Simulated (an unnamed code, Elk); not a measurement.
Deep levels in ThIn3

```
Th In
1.0
     4.96000    0.00000    0.00000
     0.00000    4.96000    0.00000
     0.00000    0.00000    4.96000
Th In
1 3
Direct
  0.00000 0.00000 0.00000
  0.00000 0.50000 0.50000
  0.50000 0.00000 0.50000
  0.50000 0.50000 0.00000
```

Atoms are numbered in the order listed.

The cell comes from COD entry 1539567, which wasn't checked; take it as a given geometry.

These are results of DFT, PBE, all-electron APW+lo, Dirac cores, scalar-relativistic bands in Elk 11.2.3 with local patches, not measurements.

Settings: a Γ-centred 7×7×7 k mesh, Fermi–Dirac smearing of 0.0816 eV, R·Kmax = 8 on the mean sphere radius, lmax = 10, no spin polarisation; local orbitals for empty d or f shells were added to the species files; the unnamed code's LAPW agrees with Elk's plain run of this crystal in finding no gap (where the two part, Elk's levels and gaps are left out).

Levels are Kohn–Sham eigenvalues in eV below the Fermi level. Cores are solved by the Dirac equation on point nuclei, without Breit or QED terms; the bands are scalar-relativistic. These are initial-state values: measured binding energies are usually larger (except deep s levels of the heaviest atoms), while splittings and shifts carry over better.

Th1 (sphere radius 3.00 bohr, 87.32 e inside): 1s 109813.2, 2s 20336.0, 2p1/2 19590.3, 2p3/2 16155.3, 3s 5091.6, 3p1/2 4754.0, 3p3/2 3967.2, 3d3/2 3430.4, 3d5/2 3269.0, 4s 1275.89, 4p1/2 1125.05, 4p3/2 922.26, 4d3/2 681.35, 4d5/2 643.86, 4f5/2 327.89, 4f7/2 318.33, 5s 276.55, 5p1/2 219.21, 5p3/2 172.77
In2 (sphere radius 2.60 bohr, 47.29 e inside): 1s 27733.1, 2s 4147.8, 2p1/2 3867.7, 2p3/2 3656.8, 3s 783.66, 3p1/2 670.64, 3p3/2 632.54, 3d3/2 432.72, 3d5/2 424.92, 4s 115.23

(1) What are the spin–orbit splittings of the core shells of In2?

## Answers

(1) 2p 210.9 eV, 3p 38.1 eV, 3d 7.8 eV.

Wall time of the runs with 4 atoms in the input: unnamed code, 24 s on one thread (processor not recorded). The times give a sense of scale. Some hosts were shared, so the times are rough. The unnamed code was a development build.
